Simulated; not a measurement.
Stiffness of LiAg from strained cells

```yaml
crystal:
  lattice:
    - [3.16800, 0.00000, 0.00000]
    - [0.00000, 3.16800, 0.00000]
    - [0.00000, 0.00000, 3.16800]
  atoms:
    - { symbol: Li, position: [0.00000, 0.00000, 0.00000] }
    - { symbol: Ag, position: [0.50000, 0.50000, 0.50000] }
```

Atom numbers follow the list: Li1, Ag2.

The cell is COD entry 9008815, as deposited and not checked against the literature; nothing was relaxed.

Theory: DFT, PBE, all-electron LAPW, scalar-relativistic.

Numerical set-up: a Γ-centred 13×13×13 k mesh, Fermi–Dirac smearing of 0.05 eV, basis error target 0.5 meV/atom, no spin polarisation.

The unstrained cell is at 0.39 GPa. Large strains and very small stresses are left out. Each strain is applied once, with fractional coordinates held (clamped ions), and σ below is the change of stress, positive in tension. One finite strain gives stress–strain coefficients at this pressure with an error of the order of the strain times third-order constants, a few per cent for each per cent of strain. In a metal the k mesh adds noise of tens of per cent to soft shears.

**Question.** With z strained by +3 % at fixed volume, the run gives σzz − σxx = 0.61 GPa and εzz − εxx = 0.0447. Which stiffness follows?

**Answer.** C11 − C12 = (σzz − σxx)/(εzz − εxx) = 14 GPa.

**Question.** Scaling the volume by 0.9700 and 1.0300 gives 1.82 GPa and -0.81 GPa. Combine this with the best C11 − C12 to estimate C11 and C12.

**Answer.** B = −ΔP/Δln V = 43.9 GPa = (C11 + 2 C12)/3; with C11 − C12 = 13.7 GPa, C11 = B + (2/3)(C11 − C12) = 53 GPa and C12 = B − (C11 − C12)/3 = 39 GPa.

Time and hardware: 4 timed runs behind this (inputs of 2 atoms) needed 10 to 15 s of wall time each, on one thread (processor not recorded). The program was a development build.
